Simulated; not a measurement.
Input and command of a plane-wave DFT calculation:

```yaml
crystal:
  lattice:
    - [2.6925482118, 0.0, 0.0]
    - [-1.3462741059, 2.3318151523, 0.0]
    - [0.0, 0.0, 4.253364817]
  atoms:
    - { symbol: Ru, position: [0.3333333333, 0.6666666667, 0.25] }
    - { symbol: Ru, position: [0.6666666667, 0.3333333333, 0.75] }
basis:
  ecutwfc: 420
kpoints:
  mp_grid: { grid: [18, 18, 10] }
hamiltonian:
  xc: pbe
scf:
  occupations: { method: gaussian, width: 0.1 }
output:
  forces: true
  stress: true
  eigenvalues: true
relax:
  adjacent_minimum: "off"
  f_tol: 0.01
  max_steps: 30
  cell: { stress_tol: 0.1, fix: [volume] }
```

```bash
dft run input.yaml --threads 1 --pin off --max-ram 2560MiB --backend cpu --events-out ev --progress --plain --runs-dir out
```

Processor: Intel(R) Xeon(R) Platinum 8259CL CPU @ 2.50GHz (Skylake/Cascade Lake), 1 thread, on a host shared with other jobs.

Problem. How long does it run, and how much memory does it take?

Solution. About 30 s on 1 thread of Intel(R) Xeon(R) Platinum 8259CL CPU @ 2.50GHz (Skylake/Cascade Lake) (shared host), peak memory 0.45 GiB. It solves 20 bands at 222 k points (the mesh reduced by the symmetry that the task leaves, which can be less than the crystal's) with about 537 plane waves, in 25 SCF iterations over 4 ionic steps.
